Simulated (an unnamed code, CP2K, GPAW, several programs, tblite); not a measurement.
## What each method gives for AgNbO3 (P4/mbm)

A 10-atom cell of AgNbO3 (P4/mbm) from a materials database, relaxed with r2SCAN in the unnamed code, was computed with several methods. Space group P4/mbm (No. 127), tetragonal; a = 5.535 Å, c = 3.967 Å in the conventional setting, 12.15 Å³ an atom. Nb has 6 O at 1.98–1.99 Å; Ag has 4 O at 2.53 Å; O has 2 Nb at 1.98 Å; O has 2 Nb at 1.99 Å and 2 Ag at 2.53 Å. Calculated for a static, non-magnetic cell.

```yaml
crystal:
  lattice:
    - [5.53514, 0.00000, 0.00000]
    - [0.00000, 5.53514, 0.00000]
    - [0.00000, 0.00000, 3.96670]
  atoms:
    - { symbol: Nb, position: [0.50000, 0.50000, 0.00000] }
    - { symbol: Nb, position: [0.00000, 0.00000, 0.00000] }
    - { symbol: Ag, position: [0.50000, 0.00000, 0.50000] }
    - { symbol: Ag, position: [0.00000, 0.50000, 0.50000] }
    - { symbol: O, position: [0.50000, 0.50000, 0.50000] }
    - { symbol: O, position: [0.00000, 0.00000, 0.50000] }
    - { symbol: O, position: [0.79886, 0.70114, 0.00000] }
    - { symbol: O, position: [0.20114, 0.29886, 0.00000] }
    - { symbol: O, position: [0.70114, 0.20114, 0.00000] }
    - { symbol: O, position: [0.29886, 0.79886, 0.00000] }
```

Gaps and times are for a single point on this cell; volume and bulk modulus come from each method's own relaxation or energy curve at fixed shape, which is too stiff where a cell has free coordinates or axes. Times are rough, from shared hosts (Arm Neoverse V1), and each method has its own mesh and cell size. A dagger marks a closed or tiny gap in a crystal that DFT finds insulating: a failure of the method or a wrong SCF state. A double dagger marks a value from a curve with shape and coordinates held. GFN1-xTB (tblite), GFN2-xTB (tblite) treat a cluster of cells at its zone centre, which samples few k points: where these miss a band edge, the gap comes out too large for that reason alone. Gaps from k meshes are read at a limited set of points (mesh, symmetry points, PBE's band edges), so each method's own least gap may be somewhat smaller. xTB and the PM methods were fitted mostly to molecules, and can miss a solid's gap by electronvolts. Minimal bases can be far off for gaps. GLLB-SC's gap includes the derivative discontinuity. d marks a direct gap, i an indirect one (no mark: not told apart), a dash a value that wasn't computed or didn't pass its checks.

| method | kind | gap (eV) | own volume (Å³/atom) | bulk modulus (GPa) | atoms computed | processor time |
| --- | --- | --- | --- | --- | --- | --- |
| light PBE (260 eV and a coarse mesh) | light plane-wave | 1.00 d | – | – | 10 | 2.8 s |
| GFN1-xTB (tblite) | tight binding | 0.00† | – | – | 120 | – |
| PBE | semilocal | 1.06 d | 12.45 | 196‡ | 10 | 24 s |
| PBE/SZV (CP2K) | small basis | 0.42 d | 12.93‡ | 186‡ | 10 | – |
| GFN2-xTB (tblite) | tight binding | 0.00† | – | – | 120 | – |
| r2SCAN | semilocal | 1.36 d | 12.15 | 218‡ | 10 | 64 s |
| GLLB-SC (GPAW) | model potential | 3.18 | – | – | 10 | – |
| PBE/DZVP (CP2K) | small basis | 1.00 d | 12.48‡ | 193‡ | 10 | – |

Against r2SCAN (1.36 eV) and with closed or daggered gaps left aside, the nearest gap at the points sampled is that of PBE (-0.30 eV) and the farthest that of GLLB-SC (GPAW) (+1.82 eV). r2SCAN is only a yardstick of convenience: semilocal gaps usually lie below measured ones, which GLLB-SC and hybrids aim to mend.

Volumes against r2SCAN's: PBE +2.5 %.

Runs without a result: PM7 (MOPAC) (single point).

The runs are scalar-relativistic, without spin-orbit coupling.
